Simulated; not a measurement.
BiClO: experiment and calculation

**Measured values to compare with.**

From a printed reference work, data compilation, for a bulk crystal of BiClO: lattice constant a 3.883 Å; lattice constant c 7.347 Å.

How close the calculation comes is told below.

Theory: DFT r2SCAN, scalar-relativistic, plane waves, PAW.

Settings: cutoff 500 eV, Γ-centred mesh 6×6×4 on the computed 6-atom cell, Gaussian smearing of 0.02 eV; no spin polarisation.

Relaxed structure, symmetry kept:

```xyz
6
Lattice="3.8941 0.0000 0.0000 0.0000 3.8941 0.0000 0.0000 0.0000 7.5775" Properties=species:S:1:pos:R:3 pbc="T T T"
Bi    0.0000    1.9471    1.2559
Bi    1.9471    0.0000    6.3216
Cl    0.0000    1.9471    4.9656
Cl    1.9471    0.0000    2.6120
O     0.0000    0.0000    0.0000
O     1.9471    1.9471    0.0000
```

* Space group: P4/nmm (No. 129)
* Volume per atom: 19.15 Å³
* Formation energy from the elements' standard states (uncorrected): -1.415 eV/atom
* Generalised Kohn–Sham band gap: 2.99 eV, indirect from (0.000, 0.417, -0.500) to Z
* Löwdin character of the top 1 eV of the valence band: Cl 3p 61 %, O 2p 29 %
* Löwdin character of the lowest 1 eV of the conduction band: Bi 6p 74 %, O 2s 10 %
* Electron masses at the edge by Cartesian direction of the standard setting (m_e; degenerate bands sorted by energy; no spin-orbit coupling): x: 0.29; y: 0.29; z: 0.70
* Hole masses at the edge by Cartesian direction of the standard setting (m_e; degenerate bands sorted by energy; no spin-orbit coupling): x: 0.61; y: 0.92; z: 5.3
* Electronic dielectric constant xx, yy, zz of the standard setting (independent particles): 6.0, 6.0, 5.1
* Bader charges (e): Bi (2 in the cell) 1.94, Cl (2 in the cell) -0.70, O (2 in the cell) -1.24

Spin-orbit coupling is left out, which matters for the bands of heavy elements.

A measured lattice constant a of BiClO is 3.883 Å (a printed reference work, data compilation); the calculated 3.894 Å misses it by +0.3 %. Against the measured lattice constant c of BiClO, 7.347 Å (a printed reference work, data compilation), the calculated 7.578 Å is off by +3.1 %. The calculation is for 0 K without zero-point motion.

Cost: 12 runs of about 13 core-minutes in all, on Intel Xeon Platinum 8375C (Ice Lake) (shared hosts).